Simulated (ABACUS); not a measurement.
BW:

```xyz
4
Lattice="1.5809 -4.2411 0.0000 1.5809 4.2411 0.0000 0.0000 0.0000 3.0951" Properties=species:S:1:pos:R:3 pbc="T T T"
W     1.5809    3.0145    0.7738
W     1.5809   -3.0145    2.3213
B     1.5809    0.5176    0.7738
B     1.5809   -0.5176    2.3213
```

The cell comes from a database or a generator and needn't be the stable form of this composition.

```yaml
Program: ABACUS 3.10.1
Task: single point
Functional: PBE
Potentials_or_basis: PseudoDojo NC SR 0.4.1 PBE standard
Cutoff: 1034 eV
Density_cutoff: 4136 eV
Basis: plane waves
k_mesh: 9 × 9 × 9
Occupations: fermi-dirac, width 0.05 eV
Spin: no spin polarisation
```

On this cell: pressure 3.9 GPa; largest force 0.037 eV/Å; band gap on the k mesh none (metal or under the smearing width).

The same run follows on a disturbed copy (atoms moved at random, drawn with an rms of 0.05 Å):

```
W B
1.0
     1.58091   -4.24112    0.00000
     1.58091    4.24112    0.00000
     0.00000    0.00000    3.09513
W B
2 2
Cartesian
  1.5908 2.9973 0.7898
  1.5535 -3.0682 2.3083
  1.5791 0.4827 0.7685
  1.5358 -0.4699 2.2857
```

Task: What does the disturbed cell give?

Result: The energy (extrapolated to zero smearing) moves by +21.8 meV/atom; pressure 5.7 GPa; largest force 1.253 eV/Å; band gap on the k mesh none (metal or under the smearing width).

Forces in eV/Å, atoms in the order of the input:
```
W   -0.555 -0.376 -0.544
W    0.187  1.119  0.199
B   -0.132  0.257 -0.221
B    0.500 -1.000  0.566
```

Stress tensor (GPa, compression positive):
```
 5.60 -0.24  0.43
-0.24  7.75  0.37
 0.43  0.37  3.70
```

Caveats: there are fewer bands than atomic start orbitals, so a level may be missed at k points of high symmetry.

Of two timed runs behind this (PBE single point; inputs of 4 atoms), the shorter took 50 s of wall time and the longer 2.6 min, on 4 MPI ranks of Intel Xeon Platinum 8259CL (Skylake/Cascade Lake). Launch command: `OMP_NUM_THREADS=1 mpirun -np 4 abacus > log`. The hosts were shared with other jobs.
